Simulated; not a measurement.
EuZn2P2:

```
CELL_PARAMETERS angstrom
4.06419 0.00000 0.00000
-2.03209 3.51969 0.00000
0.00000 0.00000 6.91073
ATOMIC_POSITIONS crystal
Eu 0.00000 0.00000 0.00000
Zn 0.33333 0.66667 0.63406
Zn 0.66667 0.33333 0.36594
P 0.33333 0.66667 0.27023
P 0.66667 0.33333 0.72977
```

The cell is a database's computed one.

```yaml
Program: an electronic-structure code
Task: relaxation of cell and atoms
Functional: PBEsol
Dispersion: D4
Potentials_or_basis: built-in PAW
Cutoff: "420 eV (not typed: the program's choice for these potentials)"
k_mesh: 8 × 8 × 4
Occupations: fermi-dirac, width 0.05 eV
Spin: collinear spin, ferromagnetic start
Starting_moments: "[7.0, 0.0, 0.0, 0.0, 0.0] μB"
```

At the start: volume 19.77 Å³/atom.

Q: Where does the relaxation end?

A: It ends after 6 steps and the volume is 18.40 Å³/atom (-6.9 %); space group P-3m1 (No. 164, to 0.05 Å); moment 6.99 μB per cell.

The path:
| step | energy change (eV) | largest force (eV/Å) | volume (Å³) |
| --- | --- | --- | --- |
| 1 | 0.0000 | 0.1383 | 98.86 |
| 2 | -0.1021 | 0.3695 | 91.08 |
| 3 | -0.1204 | 0.0387 | 92.11 |
| 4 | -0.1208 | 0.0145 | 92.03 |
| 5 | -0.1208 | 0.0034 | 92.01 |
| 6 | -0.1178 | 0.0031 | 92.01 |

Final structure:
```
Eu Zn P
1.0
     3.99329    0.00000    0.00000
    -1.99665    3.45829    0.00000
     0.00000    0.00000    6.66270
Eu Zn P
1 2 2
Direct
  0.00000 0.00000 0.00000
  0.33333 0.66667 0.63626
  0.66667 0.33333 0.36374
  0.33333 0.66667 0.26417
  0.66667 0.33333 0.73583
```

Caveat: the plane-wave basis is chosen anew once the cell has moved, so the energies of steps on either side of that aren't comparable; a cell with one magnetic atom can't hold antiferromagnetic order, which such compounds often take; without U or exact exchange the f levels are misplaced, which can close gaps and shift moments and volumes; the PAW data sets come from PBE, with cores solved anew for the run's functional, which leaves a small shift of forces and pressure.

The PBEsol+D4 cell relaxation behind this (5 atoms in its input) took 58 s of wall time on 2 threads of Arm Neoverse V1, with a peak memory of 0.54 GiB. The command was `dft run input.yaml --threads 2 --pin off --max-ram 5120MiB --backend cpu --events-out ev --progress --plain --runs-dir out`. The host was shared, and the program was a development build.
